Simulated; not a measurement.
# InGaP2: the cost of one run

Program: an electronic-structure code. Level of theory: DFT r2SCAN, scalar-relativistic, plane waves, PAW. These are calculated values, not measurements.

## (1) The structure to begin with

The structure is trigonal, space group R3m (No. 160). Conventional cell: a = 4.014 Å, b = 4.014 Å, c = 19.765 Å, α = 90.00°, β = 90.00°, γ = 120.00°. In (site symmetry 3m) has 4 P at 2.50 to 2.55 Å as nearest neighbours. Ga (site symmetry 3m) has 4 P at 2.35 to 2.43 Å as nearest neighbours. P (site symmetry 3m) is surrounded by 1 Ga at 2.35 Å and 3 In at 2.50 Å. P (site symmetry 3m) has 3 Ga at 2.43 Å and 1 In at 2.55 Å as nearest neighbours.

Coordinates:

```
In Ga P
1.0
     2.00689    1.15868    6.58823
    -2.00689    1.15868    6.58823
     0.00000   -2.31736    6.58823
In Ga P
1 1 2
Direct
  0.50061 0.50061 0.50061
  0.00024 0.00024 0.00024
  0.11930 0.11930 0.11930
  0.62985 0.62985 0.62985
```

It goes back to an entry of the Materials Project, which need not be the stable form.

This cell was relaxed beforehand with the same method: volume 22.98 Å³/atom, gap on the mesh 1.08 eV.

## (2) The reference cell

The reference gives a free energy of -10922.0574 eV, pressure -0.01 GPa, largest force 0.001 eV/Å and gap on the mesh 1.08 eV. It was computed beforehand with the settings of the runs below.

## (3) Next: shifting one sublattice

Every In atom is moved by x along the Cartesian unit vector (0.000, 0.000, 1.000); the cell and all other atoms stay fixed. Forces below are components along that vector, summed over the moved atoms.

## (4) x = -0.500 Å

input.yaml

```yaml
crystal:
  lattice:
    - [2.0068946197, 1.1586811489, 6.5882293306]
    - [-2.0068946197, 1.1586811489, 6.5882293306]
    - [0.0, -2.3173622979, 6.5882293306]
  atoms:
    - { symbol: In, position: [0.4753085313, 0.4753085313, 0.4753085313] }
    - { symbol: Ga, position: [0.0002391301, 0.0002391301, 0.0002391301] }
    - { symbol: P, position: [0.1193019153, 0.1193019153, 0.1193019153] }
    - { symbol: P, position: [0.6298517815, 0.6298517815, 0.6298517815] }
basis:
  ecutwfc: 500
kpoints:
  mp_grid: { grid: [12, 12, 12] }
hamiltonian:
  xc: r2scan
scf:
  occupations: { method: gaussian, width: 0.05 }
output:
  forces: true
  stress: true
  eigenvalues: true
```

Command:

```
dft run input.yaml --threads 1 --pin off --max-ram 2560MiB --backend cpu --events-out ev --progress --plain --runs-dir out
```

What time and memory should one allow on 1 thread of Intel Xeon 6975P-C (Granite Rapids), shared host?

About 37 s, with a peak of 0.85 GiB.
